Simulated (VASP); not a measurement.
# Hf2S (P6_3/mmc) in VASP: further runs

One crystal, Hf2S, is run at these levels: PBE; tasks: single point.

Program: VASP 6.6.1. These are calculated values, not measurements. Logs are shortened: lines on timing, memory, paths and dates and some standing lists are left out, and cuts for length are marked.

## Step 1: Starting point

It takes space group P6_3/mmc (No. 194, hexagonal). The conventional cell has a = 3.374 Å, b = 3.374 Å, c = 11.717 Å, α = 90.00°, β = 90.00°, γ = 120.00°. Hf (site symmetry 3m) has 3 S at 2.62 Å as nearest neighbours. S (site symmetry -6m2) is surrounded by 6 Hf at 2.62 Å.

The cell comes from a database or a generator and needn't be the stable form of this composition.

## Step 2: Single point, PBE

Input file INCAR:

```
SYSTEM = Hf2S
PREC = Accurate
ENCUT = 280
EDIFF = 1E-6
ISMEAR = 0
SIGMA = 0.05
LREAL = .FALSE.
LASPH = .TRUE.
NELM = 100
ALGO = Normal
ISIF = 2
LWAVE = .FALSE.
LCHARG = .FALSE.
GGA = PE
ADDGRID = .FALSE.
```

Input file KPOINTS:

```
Automatic mesh
0
G
  11 11 3
  0 0 0
```

Input file POSCAR:

```
Hf2S
1.0
    3.3742737662      0.0000000000      0.0000000000
   -1.6871368831      2.9222068008      0.0000000000
    0.0000000000      0.0000000000     11.7174070300
Hf S
4 2
Direct
    0.3333333333      0.6666666667      0.1001883600
    0.6666666667      0.3333333333      0.6001883600
    0.3333333333      0.6666666667      0.3998116400
    0.6666666667      0.3333333333      0.8998116400
    0.0000000000      0.0000000000      0.2500000000
    0.0000000000      0.0000000000      0.7500000000
```

Potentials or basis: VASP PAW PBE potentials, release 64 (Hf_pv, S).

Started as:

```
$ cat potpaw_PBE.64/Hf_pv/POTCAR potpaw_PBE.64/S/POTCAR > POTCAR
$ mpirun -np 1 vasp_std > vasp.out
```

OUTCAR:

```text
SYSTEM = Hf2S
   PREC = Accurate
   ENCUT = 280
   EDIFF = 1E-6
   ISMEAR = 0
   LREAL = .FALSE.
   LASPH = .TRUE.
   NELM = 100
   ISIF = 2
   GGA = PE

 Found     32 irreducible k-points:

 Following reciprocal coordinates:
            Coordinates               Weight
  0.000000  0.000000  0.000000      1.000000
  0.090909  0.000000  0.000000      6.000000
  0.181818 -0.000000  0.000000      6.000000
  0.272727 -0.000000  0.000000      6.000000
  0.363636  0.000000  0.000000      6.000000
  0.454545  0.000000  0.000000      6.000000
   k-points           NKPTS =     32   k-points in BZ     NKDIM =     32   number of bands    NBANDS=     31
   number of dos      NEDOS =    301   number of ions     NIONS =      6
   total plane-waves  NPLWV =  20736
   dimension x,y,z NGX =    18 NGY =   18 NGZ =   64
   dimension x,y,z NGXF=    36 NGYF=   36 NGZF=  128
   ions per type =               4   2
   NGX,Y,Z   is equivalent  to a cutoff of   8.87,  8.87,  9.08 a.u.
   NGXF,Y,Z  is equivalent  to a cutoff of  17.74, 17.74, 18.16 a.u.
 SYSTEM =  Hf2S
   PREC   = accura    normal or accurate (medium, high low for compatibility)
   ISTART =      0    job   : 0-new  1-cont  2-samecut
   ICHARG =      2    charge: 1-file 2-atom 10-const
   ISPIN  =      1    spin polarized calculation?
   LNONCOLLINEAR =      F non collinear calculations
   LSORBIT =      F    spin-orbit coupling
   LASPH  =      T    aspherical Exc in radial PAW
   ENCUT  =  280.0 eV  20.58 Ry    4.54 a.u.   4.60  4.60 15.99*2*pi/ulx,y,z
   NELM   =    100;   NELMIN=  2; NELMDL= -5     # of ELM steps
   EDIFF  = 0.1E-05   stopping-criterion for ELM
   LREAL  =      F    real-space projection
   EDIFFG = 0.1E-04   stopping-criterion for IOM
   NSW    =      0    number of steps for IOM
   IBRION =     -1    ionic relax: 0-MD 1-quasi-New 2-CG
   NFREE  =      0    steps in history (QN), initial steepest desc. (CG)
   ISIF   =      2    stress and relaxation
   ISYM   =      2    0-nonsym 1-usesym 2-fastsym
   POTIM  = 0.5000    time-step for ionic-motion
   TEBEG  =    0.0;   TEEND  =   0.0 temperature during run
   PSTRESS=    0.0 pullay stress
   NELECT =      52.0000    total number of electrons
   NUPDOWN=      -1.0000    fix difference up-down
   EMIN   =  10.00;   EMAX   =-10.00  energy-range for DOS
   EFERMI =   0.00;   METHOD = LEGACY
   ISMEAR =     0;   SIGMA  =   0.05  broadening in eV -4-tet -1-fermi 0-gaus
   EFERMI_NEDOS =   21; number of points for ismear=-14 and -15
   IALGO  =     38    algorithm
   IMIX   =      4    mixing-type and parameters
     AMIX     =   0.40;   BMIX     =  1.00
     AMIX_MAG =   1.60;   BMIX_MAG =  1.00
  volume/ion in A,a.u.               =      19.26       129.95
  Fermi-wavevector in a.u.,A,eV,Ry     =   1.254590  2.370831 21.415503  1.573995
  Thomas-Fermi vector in A             =   2.388387
   LORBIT       =      0    0 simple, 1 ext, 2 COOP (PROOUT), +10 PAW based schemes
   GGA     = PE    functional components
   LHFCALC =     F    Hartree Fock is set to
   AEXX    =    0.0000 exact exchange contribution
   IVDW    =     0    specifies the selected vdW correction
   LEPSILON=     F    determine dielectric tensor
   LRPA    =     F    only Hartree local field effects (RPA)
 non-spin polarized calculation
 Gauss-broadening in eV      SIGMA  =   0.05
  energy-cutoff  :      280.00
  volume of cell :      115.54
 maximum number of plane-waves:      1250
   NGX =  9   NGY =  9   NGZ = 31

 number of electron      52.0000029 magnetization

 Free energy of the ion-electron system (eV)
  ---------------------------------------------------
  ext. energy  EPLUGINS =         0.00000000
  ---------------------------------------------------
  free energy    TOTEN  =       -54.07784164 eV

  energy without entropy =      -54.07379344  energy(sigma->0) =      -54.07581754

 E-fermi :   6.4747     XC(G=0): -11.3864

 val. band max:        6.4725910287   @ k =   0.4545   0.0000   0.3333
 cond. band min:       6.4855065648   @ k =   0.3636   0.0909   0.0000
 fundamental gap:      0.0129155361
 Fermi energy:         6.4746841103

 k-point     1 :       0.0000    0.0000    0.0000
  band No.  band energies     occupation
      1     -24.8623      2.00000
      2     -24.7465      2.00000
      3     -24.4073      2.00000
      4     -24.3271      2.00000
      5     -24.3271      2.00000
      6     -24.3176      2.00000
      7     -24.3176      2.00000
      8     -24.2817      2.00000
      9     -24.2252      2.00000
     10     -24.2252      2.00000
     11     -24.2157      2.00000
     12     -24.2157      2.00000
     13      -9.0055      2.00000
     14      -8.8831      2.00000
     15      -1.4670      2.00000
     16      -0.5255      2.00000
     17       1.8648      2.00000
     18       2.9480      2.00000
     19       2.9480      2.00000
     20       3.1269      2.00000
     21       3.1269      2.00000
     22       3.4074      2.00000
     23       4.8495      2.00000
     24       6.2693      2.00000
     25       6.4212      1.86996
     26       6.8977      0.00000
     27       6.8977      0.00000
     28       6.9906      0.00000
     29       6.9906      0.00000
     30       7.2534      0.00000
     31       7.2534      0.00000

 k-point     2 :       0.0909    0.0000    0.0000
  band No.  band energies     occupation
      1     -24.8510      2.00000
      2     -24.7379      2.00000
      3     -24.4433      2.00000
      4     -24.3726      2.00000
      5     -24.3369      2.00000
      6     -24.3273      2.00000
      7     -24.3224      2.00000
      8     -24.2596      2.00000
      9     -24.2539      2.00000
     10     -24.2407      2.00000
     11     -24.2296      2.00000
     12     -24.2200      2.00000
     13      -8.9216      2.00000
     14      -8.8156      2.00000
     15      -1.2883      2.00000
     16      -0.4135      2.00000
     17       1.7998      2.00000
     18       2.5571      2.00000
     19       2.8617      2.00000
     20       2.8780      2.00000
     21       3.0613      2.00000
     22       3.5829      2.00000
     23       4.6213      2.00000
     24       5.7706      2.00000
     25       6.6027      0.00029
     26       6.7903      0.00000
     27       6.9467      0.00000
     28       7.0175      0.00000
     29       7.1856      0.00000
     30       7.2176      0.00000
     31       7.5130      0.00000

 k-point     3 :       0.1818   -0.0000    0.0000
  band No.  band energies     occupation
      1     -24.8204      2.00000
      2     -24.7159      2.00000
      3     -24.5229      2.00000
      4     -24.4662      2.00000
      5     -24.3614      2.00000
      6     -24.3515      2.00000
      7     -24.3412      2.00000
      8     -24.3091      2.00000
      9     -24.3087      2.00000
     10     -24.2466      2.00000
     11     -24.2409      2.00000
     12     -24.2306      2.00000
     13      -8.6914      2.00000
     14      -8.6255      2.00000
     15      -0.8013      2.00000
     16      -0.1271      2.00000
     17       1.1522      2.00000
     18       1.6527      2.00000
     19       2.7009      2.00000
     20       2.8708      2.00000
     21       2.9522      2.00000
     22       4.0362      2.00000
     23       4.1345      2.00000
     24       5.2918      2.00000
     25       6.2371      2.00000
     26       6.2958      2.00000
     27       6.6912      0.00000
     28       7.3019      0.00000
     29       7.3800      0.00000
     30       7.7510      0.00000
     31       8.1853      0.00000

 k-point     4 :       0.2727   -0.0000    0.0000
  band No.  band energies     occupation
      1     -24.7843      2.00000
      2     -24.6955      2.00000
      3     -24.6176      2.00000
      4     -24.5694      2.00000
      5     -24.4166      2.00000
      6     -24.3925      2.00000
      7     -24.3819      2.00000
      8     -24.3772      2.00000
      9     -24.3321      2.00000
     10     -24.2569      2.00000
     11     -24.2561      2.00000
     12     -24.2457      2.00000
     13      -8.3806      2.00000
     14      -8.3466      2.00000
     15      -0.1752      2.00000
     16       0.2122      2.00000
     17       0.2139      2.00000
     18       0.6274      2.00000
     19       2.4738      2.00000
     20       2.6215      2.00000
     21       3.4998      2.00000
     22       3.7324      2.00000
     23       4.4714      2.00000
     24       5.0712      2.00000
     25       5.7831      2.00000
     26       5.8000      2.00000
     27       6.3307      1.99995
     28       7.4707      0.00000
     29       7.8470      0.00000
     30       7.9864      0.00000
     31       8.2992      0.00000

 k-point     5 :       0.3636    0.0000    0.0000
  band No.  band energies     occupation
      1     -24.7657      2.00000
      2     -24.7013      2.00000
      3     -24.6971      2.00000
      4     -24.6573      2.00000
      5     -24.4620      2.00000
      6     -24.4199      2.00000
      7     -24.4090      2.00000
      8     -24.4072      2.00000
      9     -24.3623      2.00000
     10     -24.2832      2.00000
     11     -24.2709      2.00000
     12     -24.2599      2.00000
     13      -8.0856      2.00000
     14      -8.0469      2.00000
     15      -0.5455      2.00000
     16      -0.2554      2.00000
     17       0.2863      2.00000
     18       0.5046      2.00000
     19       2.2618      2.00000
     20       2.4129      2.00000
     21       3.6912      2.00000
     22       3.9877      2.00000
     23       4.6445      2.00000
     24       4.8780      2.00000
     25       5.4579      2.00000
     26       5.6462      2.00000
     27       6.2084      2.00000
     28       7.3945      0.00000
     29       7.6867      0.00000
     30       8.4388      0.00000
     31       8.9987      0.00000

 k-point     6 :       0.4545    0.0000    0.0000
  band No.  band energies     occupation
      1     -24.7683      2.00000
      2     -24.7507      2.00000
      3     -24.7185      2.00000
      4     -24.7017      2.00000
      5     -24.4557      2.00000
      6     -24.4360      2.00000
      7     -24.4247      2.00000
      8     -24.3990      2.00000
      9     -24.3971      2.00000
     10     -24.3131      2.00000
     11     -24.2799      2.00000
     12     -24.2686      2.00000
     13      -7.8892      2.00000
     14      -7.8575      2.00000
     15      -0.9228      2.00000
     16      -0.8140      2.00000
     17       0.4768      2.00000
     18       0.6375      2.00000
     19       2.1351      2.00000
     20       2.2992      2.00000
     21       3.9630      2.00000
     22       4.0285      2.00000
     23       4.6732      2.00000
     24       5.0014      2.00000
     25       5.2621      2.00000
     26       5.6705      2.00000
     27       6.0331      2.00000
     28       7.2962      0.00000
     29       7.5243      0.00000
     30       8.8579      0.00000
     31       9.7197      0.00000

 [... further k-points ...]

------------------------ aborting loop because EDIFF is reached ----------------------------------------

  FORCE on cell =-STRESS in cart. coord.  units (eV):
  Direction    XX          YY          ZZ          XY          YZ          ZX
  --------------------------------------------------------------------------------------
  -------------------------------------------------------------------------------------
  Total        0.5015879      0.5015879      1.1564380      0.0000000      0.0000000      0.0000000
  in kB        6.9556034      6.9556034     16.0365208      0.0000000      0.0000000      0.0000000
  external PRESSURE =       9.9825759 kB  Pullay stress =       0.0000000 kB

 VOLUME and BASIS-vectors are now :
 -----------------------------------------------------------------------------
  energy-cutoff  :      280.00
  volume of cell :      115.54
      direct lattice vectors                 reciprocal lattice vectors
     3.374273766  0.000000000  0.000000000     0.296360067  0.171103565  0.000000000
    -1.687136883  2.922206801  0.000000000     0.000000000  0.342207129  0.000000000
     0.000000000  0.000000000 11.717407030     0.000000000  0.000000000  0.085343114

 POSITION                                       TOTAL-FORCE (eV/Angst)
 -----------------------------------------------------------------------------------
     -0.00000      1.94814      1.17395         0.000000     -0.000000      0.022760
      1.68714      0.97407      7.03265        -0.000000      0.000000      0.022760
     -0.00000      1.94814      4.68476         0.000000     -0.000000     -0.022760
      1.68714      0.97407     10.54346        -0.000000      0.000000     -0.022760
      0.00000      0.00000      2.92935        -0.000000     -0.000000      0.000000
      0.00000      0.00000      8.78806         0.000000      0.000000     -0.000000
 -----------------------------------------------------------------------------------
    total drift:                                0.000000     -0.000000      0.000000

  FREE ENERGIE OF THE ION-ELECTRON SYSTEM (eV)
  ---------------------------------------------------
  free  energy   TOTEN  =       -54.0778416389 eV

  energy  without entropy=      -54.0737934397  energy(sigma->0) =      -54.07581754
```

Run time: 18 s. Hardware: 1 thread of Intel Xeon 6975P-C (Granite Rapids), shared host; peak memory 0.17 GiB.

These settings aren't checked as converged: the numbers below hold their error.

Results:

* Free energy: -54.0778 eV
* Largest force: 0.023 eV/Å
* Band gap on the k mesh: none (metal or under the smearing width)

Caveat: the cutoff is under 1.25 times the usual one of these potentials, so pressure, stress and relaxed cells hold a basis-set (Pulay) error.

## Step 3: Single point, PBE

INCAR is that of step 2.

KPOINTS is that of step 2.

Input file POSCAR:

```
Hf2S
1.0
    3.3742737662      0.0000000000      0.0000000000
   -1.6871368831      2.9222068008      0.0000000000
    0.0000000000      0.0000000000     11.7174070300
Hf S
4 2
Direct
    0.3555060000      0.6688590000      0.1034750000
    0.6573870000      0.3432080000      0.6028070000
    0.3438500000      0.6704770000      0.3966400000
    0.6662110000      0.3415440000      0.9034230000
   -0.0096370000      0.0119550000      0.2488950000
   -0.0151330000     -0.0048440000      0.7528780000
```

Potentials or basis: VASP PAW PBE potentials, release 64 (Hf_pv, S).

Started as:

```
$ cat potpaw_PBE.64/Hf_pv/POTCAR potpaw_PBE.64/S/POTCAR > POTCAR
$ mpirun -np 1 vasp_std > vasp.out
```

Wall time 1.7 min (1 thread of Intel Xeon 6975P-C (Granite Rapids), shared host); peak memory 0.31 GiB.

The run converged, but some of its settings lie outside the range that counts as converged, so its numbers aren't taken as properties of the crystal.

Results:

| Property | Result |
| --- | --- |
| Free energy | -53.9932 eV |
| Largest force | 0.805 eV/Å |
| Band gap on the k mesh | none (metal or under the smearing width) |

Caveat: the cutoff is under 1.25 times the usual one of these potentials, so pressure, stress and relaxed cells hold a basis-set (Pulay) error.
